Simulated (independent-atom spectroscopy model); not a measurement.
## BaAg₂S₂: electron backscattering and penetration

Material: BaAg₂S₂, density 5.781 g/cm³ (from a cell in the Crystallography Open Database). Monte Carlo simulation with 6000 electron tracks, free-atom Dirac elastic cross sections and the Joy-Luo stopping power; no straggling, secondaries or channelling.

Beam tilt 0° from the normal.

| beam (keV) | backscatter coefficient | mean exit energy / beam energy | depth holding 99 % of tracks (nm) | median deposition depth (nm) | radius holding 90 % of exits (nm) |
| --- | --- | --- | --- | --- | --- |
| 3 | 0.35 | 0.71 | 89 | 27 | 43 |
| 20 | 0.37 | 0.73 | 1600 | 490 | 870 |
| 25 | 0.38 | 0.73 | 2400 | 710 | 1300 |

Run: 1.9 s of CPU time on 1 thread of Intel(R) Xeon(R) Processor @ 2.60GHz (shared host), peak memory 0.87 GiB.
